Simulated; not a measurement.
A sound run on TiGa (P4/mmm), total moment held at 0.35 μB (DFT, LDA, PAW with the program's default frozen-core files, scalar-relativistic):

```yaml
crystal:
  lattice:
    - [2.7959607906, 0.0, 0.0]
    - [0.0, 2.7959607906, 0.0]
    - [0.0, 0.0, 3.95288802]
  atoms:
    - { symbol: Ti, position: [0.5, 0.5, 0.5], spin: 0.35 }
    - { symbol: Ga, position: [0.0, 0.0, 0.0] }
magnetization:
  spin_polarized: true
  initial_magnetization: 0.35
  spin_locking: { lock_magnetization: hard }
kpoints:
  mp_grid: { grid: [14, 14, 10] }
scf:
  occupations: { method: fermi_dirac, width: 0.05 }
  lower_state_search: "off"
hamiltonian:
  xc: lda
  pseudopotentials: { kind: paw }
output:
  forces: true
  stress: true
  eigenvalues: true
  write_density: true
  write_potential: true
  elf: true
  volumetric_format: npy
```

It converged in 10 iterations. Site moments (μB): Ti1 0.26, Ga2 0.02. Cell moment 0.35 μB. Pressure -6.78 GPa.

The input is then changed, output keys apart:

```diff
-  xc: lda
+  xc: pbe
```

Question: What happens?

Answer: The run converged. Free energy -6283.6068 eV against -6158.3272 eV (not comparable, since the functional, the files or the filling changed), cell moment 0.35 μB, pressure 2.54 GPa.
```
Warning: output.stress: scf.convergence.dr2_threshold = 1e-7 eV (the SCF's general default) is looser than the 2e-10 eV advised for a printed stress (1e-10 eV for each atom of the cell: 2). What an SCF threshold leaves in a stress goes as its square root, and in the free energy as the threshold itself, and one threshold admits the most on a small cell: of the crystals measured, under no hybrid fun …
Engine: dft
Pseudopotentials: kind: paw
Pseudopotential: Ti, paw, valence charge 12, recommended cutoff 420 eV (normal), Ti.paw
Pseudopotential: Ga, paw, valence charge 13, recommended cutoff 420 eV (normal), Ga.paw
Functional definition: PBE
  parameter kappa = 0.804
  parameter beta = 0.06672455060314922
  exchange = pbe_x(kappa = kappa, mu = beta*pi^2/3)
  correlation = pbe_c(beta = beta)
Crystal: 2 atoms, lattice volume = 30.901 Å³
Basis set: ecut = 420 eV, 609 PW (Γ), exchange–correlation on 40×40×54 points (8 copies of the dense FFT grid, shifted against one another)
Bands: 17, of which v1, the nominal top of the filled ones, is band 13 counted from 1 (12 counted from 0)
Symmetry: 16 space group operations
Space group: P4/mmm (ITA 123), of the structure as read, at distance tolerance 3.1e-5 Å
Magnetic group: BNS 123.339 (UNI 999), of the structure as read, at distance tolerance 3.1e-5 Å
k-points: 216 of 1960
Non-local potential: Ti, projectors of the file, l = 0: 3, l = 1: 2, l = 2: 3, l = 3: 1
Non-local potential: Ga, projectors of the file, l = 0: 2, l = 1: 2, l = 2: 3, l = 3: 1
PAW form: soft (Blöchl's): semilocal exchange-correlation on the pseudo side does not see the compensation charge
[...]
  E_aug_tail   = 0.000029  (compensation charges beyond the density's cutoff)
  E_ewald      = -2611.184511
  E_smearing   = -0.011679  (= −TS)
  E_closure    = 0.000000  (closes the sum)
  Σ components = -6283.606757   (vs F -6283.606757, Δ=0.00e0)
--- Forces (eV/Å), atoms counted from 1 ---
  atom   1  Ti     0.00000000    -0.00000000    -0.00000000
  atom   2  Ga    -0.00000000     0.00000000     0.00000000
  max |Σ_I F_I| component: 6.45e-29 eV/Å
--- Stress (GPa, compression-positive) ---
        2.635528       0.000000       0.000000
        0.000000       2.635528       0.000000
        0.000000       0.000000       2.362071
  P = ⅓ Tr σ = 2.5444 GPa (25.444 kbar)
--- Band table (eV; the first three rows and the last of 432) ---
  k-point 0 ↑: bands = ["-42.9833", "-19.3971", "-18.9307", "-18.9307", "-1.0081", "-0.8251", "-0.6366", "-0.6366", "-0.5954", "3.4800", "11.9911", "12.7021", "13.3158", "15.9572", "15.9572", "17.0253", "20.4180"]
  k-point 1 ↑: bands = ["-42.9832", "-19.3996", "-18.9307", "-18.9307", "-1.0076", "-0.8221", "-0.6360", "-0.6360", "-0.5953", "3.5755", "11.4620", "12.7070", "13.5674", "15.8911", "15.8911", "17.0251", "20.8663"]
  k-point 2 ↑: bands = ["-42.9830", "-19.4060", "-18.9306", "-18.9306", "-1.0062", "-0.8140", "-0.6344", "-0.6344", "-0.5951", "3.8508", "10.4481", "12.7199", "13.8899", "15.7296", "15.7296", "17.0248", "22.0541"]
  k-point 215 ↓: bands = ["-42.6223", "-19.1470", "-19.1470", "-19.0525", "-0.9177", "-0.7737", "-0.7737", "-0.5583", "-0.4499", "10.9595", "11.1459", "11.1459", "13.4355", "16.1062", "18.1975", "18.3143", "18.9443"]
```

Time and hardware: of two timed runs behind this (inputs of 2 atoms), the shorter took 13 s of wall time and the longer 17 s, on one thread of Arm Neoverse V2. Launch command: `dft run input.yaml --threads 1 --pin off --max-ram 3072MiB --backend cpu --events-out ev --progress --plain --runs-dir out`. The hosts were shared with other jobs. The program was a development build.
